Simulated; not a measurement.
**Stress against strain in Sb**

```
CELL_PARAMETERS angstrom
2.15060 1.24165 3.74400
-2.15060 1.24165 3.74400
0.00000 -2.48330 3.74400
ATOMIC_POSITIONS crystal
Sb 0.23364 0.23364 0.23364
Sb 0.76636 0.76636 0.76636
```

Atoms are numbered in the order listed.

The cell is a measured one (Crystallography Open Database entry 9009654); the temperature and pressure of the measurement aren't taken into account, and nothing was relaxed.

No spin–orbit coupling, which matters for the heavy atoms here.

These are results of DFT, PBE, all-electron LAPW, scalar-relativistic, not measurements.

Numerical set-up: a Γ-centred 9×9×9 k mesh, Fermi–Dirac smearing of 0.05 eV, basis error target 0.5 meV/atom, no spin polarisation.

The strain is applied along the Cartesian axes of the cell as listed (the other components stay zero). Fractional coordinates are held (clamped ions).

σ is the change of stress from the unstrained cell, whose pressure is 3.13 GPa (positive in compression); in σ tension is positive, so slopes are stress–strain coefficients at that pressure. In a metal the k mesh adds noise.

Only quantities that a quadratic follows smoothly over the whole series are listed; rougher ones are left out.

```tsv
εzz	σzz (GPa)	σxx (GPa)
-0.0300	-2.39	-1.53
-0.0200	-1.57	-1.00
0.0000	0.00	0.00
0.0100	0.75	0.46
0.0200	1.46	0.90
0.0300	2.12	1.33
```

(1) Fit the series and read off the stiffness at zero strain.

(2) One run, at εzz = -0.0100, is withheld. Predict its row.

## Answers

(1) Least-squares fits y = p0 + p1 x + p2 x² to the rows give σzz (GPa): p1 = 75.4, p2 = -160; σxx (GPa): p1 = 47.6, p2 = -110. So C33 = 75 GPa and C13 = 48 GPa, for these axes.

(2) The fits give -0.76, -0.49; the run gave -0.78, -0.49.

Run times: 7 timed runs behind this (inputs of 2 atoms) took 17 to 35 s of wall time each (median 31 s), on one thread of Arm Neoverse V1 or Intel Xeon 6975P-C (Granite Rapids), where recorded. Launch command of the longest: `dft run input.yaml --threads 1 --pin off --max-ram 2048MiB --backend cpu --events-out ev --progress --plain --runs-dir out`. Some hosts were shared, so the times are rough. The program was a development build.
